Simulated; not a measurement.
# RbBH4: where the heat goes in a short trajectory

All numbers below come from DFT PBEsol, scalar-relativistic, plane waves, PAW. Settings: plane waves to 420 eV, k-mesh 2×2×2 (shifted by 0.5, 0.5, 0.5 steps), Fermi–Dirac smearing 0.1 eV. The mesh is coarse. No spin polarisation.

18 atoms start on the lattice sites below (V = 257.0 Å³, 1.04 times the source cell's; static pressure -1.05 GPa, largest force component 0.05 eV/Å) with velocities drawn for 1200 K; Nosé–Hoover thermostat aiming at the same temperature, at which the real crystal may have melted, fixed cell, 108 steps of 1 fs.

```xyz
18
Lattice="0.0000 3.4987 -3.4987 6.9974 0.0000 0.0000 -3.4987 -6.9974 -3.4987" Properties=species:S:1:pos:R:3 pbc="T T T"
Rb    0.0000   -3.4987   -3.4987
Rb    3.4987    0.0000   -3.4987
Rb    0.0000    0.0000    0.0000
B     3.4987    0.0000    0.0000
B     3.4987   -3.4987   -3.4987
B     0.0000    0.0000   -3.4987
H     0.7166   -2.7820   -6.2807
H     4.2153   -2.7820   -2.7820
H     0.7166    0.7166   -2.7820
H     4.2153   -0.7166   -0.7166
H    -2.7820   -4.2153   -4.2153
H     0.7166   -0.7166   -4.2153
H     2.7820    2.7820   -2.7820
H     2.7820   -4.2153   -2.7820
H    -0.7166   -0.7166   -2.7820
H     2.7820    0.7166   -0.7166
H     2.7820   -2.7820   -4.2153
H    -0.7166    0.7166   -4.2153
```

```
t (fs) T (K) kinetic energy (meV/atom) potential energy over the first frame (meV/atom) P with the kinetic part (GPa)
   0.0   1200                      146.5                                               0.0                           0.11
   7.0    828                      101.1                                              46.3                          -1.23
  14.0    929                      113.4                                              33.7                           1.33
  21.0    565                       69.0                                              79.4                           0.36
  28.0    759                       92.7                                              56.0                           2.15
  35.0    636                       77.6                                              73.2                          -0.24
  42.0    839                      102.4                                              50.1                           1.79
  49.0    684                       83.6                                              72.0                          -0.66
  56.0    710                       86.6                                              71.2                           2.15
  63.0    611                       74.5                                              86.2                           0.28
  70.0    649                       79.2                                              84.6                           1.96
  77.0    592                       72.2                                              95.0                           0.71
  84.0    556                       67.9                                             103.2                           1.93
  91.0    615                       75.1                                              99.6                           1.42
  98.0    631                       77.0                                             101.9                           1.54
 105.0    696                       85.0                                              98.0                           1.44
```

T counts 3N − 3 degrees of freedom. Means over every step of the second half, not only the rows shown: T = 654 K, kinetic energy 79.8 meV/atom, potential energy 90.0 meV/atom, P = 1.35 GPa.

Does the potential energy follow equipartition for harmonic vibrations?

In a harmonic crystal each vibration holds as much potential as kinetic energy on average, here 79.8 meV/atom. The run has 90.0, a ratio of 1.13. That is near one, as for a crystal vibrating about its sites. The time step adds a little: a Verlet scheme lowers a mode's mean kinetic energy against its potential energy by the factor 1 − (ωΔt)²/4. So short a run gives a rough mean. T is still well under the temperature that the thermostat aims for.

Split the rise of pressure into the kinetic part and the rest. Can a thermal Grüneisen parameter be estimated?

The program counts the kinetic part as N k_B T/V = 0.63 GPa. The pressure lies 2.39 GPa over the static one in all, so the forces add 1.76 GPa. For a harmonic mode with ω ∝ V^(−γ) and an amplitude that scales with the cell, the forces add (2γ − 2/3)U/V, which needs no equipartition; when U equals the kinetic energy K, this and the kinetic part 2K/(3V) sum to the Mie–Grüneisen γE_th/V. With U = N × 90.0 meV, γ = 1/3 + V ΔP_forces/(2U) = 1.20, for harmonic vibrations a mean over the modes weighted by their potential energy, for uniform scaling of the cell (in a layered or otherwise anisotropic crystal this differs from γ under hydrostatic pressure). Most solids fall between 1 and 3, and tetrahedral, framework and layered ones often lower; anharmonic motion and pressure swings in a cell of 18 atoms make this value uncertain by tenths or more.

Cost: 1 run of about 8.4 core-minutes (earlier runs that led there not counted), on Arm Neoverse N1 (shared hosts).